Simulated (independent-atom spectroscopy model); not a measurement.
# Data sheet for Tl₂CrO₄ from an independent-atom model

Density 6.956 g/cm³ (from a DFT-relaxed cell); formula mass 525 g/mol; mass fractions Tl 77.9 %, Cr 9.9 %, O 12.2 %.

**Neutron scattering length density.** Computed from tabulated neutron scattering lengths and cross sections; absorption goes as the wavelength, and magnetic scattering is left out.

Wavelength 6 Å.

- Scattering length density: 3.54 × 10⁻⁶ Å⁻²
- Critical q: 0.0133 Å⁻¹
- Absorption coefficient: 0.264 cm⁻¹
- Incoherent coefficient: 0.0180 cm⁻¹
- N × coherent cross section (no crystal structure): 0.303 cm⁻¹
- 1/e length, absorption and incoherent: 35.5 mm
- X-ray scattering length density at Cu Kα (rₑNΣf₁, Henke): 47.3 × 10⁻⁶ Å⁻²

**Ion backscattering.** Calculated for a thin film: kinematic factor at the mean atomic weight, Rutherford cross section in the laboratory frame with L'Ecuyer screening, area = atoms × cross section. Energy loss, isotope splitting and nuclear resonances are left out, resolution is ideal, and atoms about as light as the ion give no peak.

Conditions: 3 MeV ⁷Li ions, scattering angle 165°.

```tsv
energy (keV)	assignment	relative intensity	kinematic factor	cross section (b/sr)
471	O	1.3	0.1570	0.0567
1759	Cr	4.3	0.5863	0.743
2621	Tl	100.0	0.8737	8.62
```
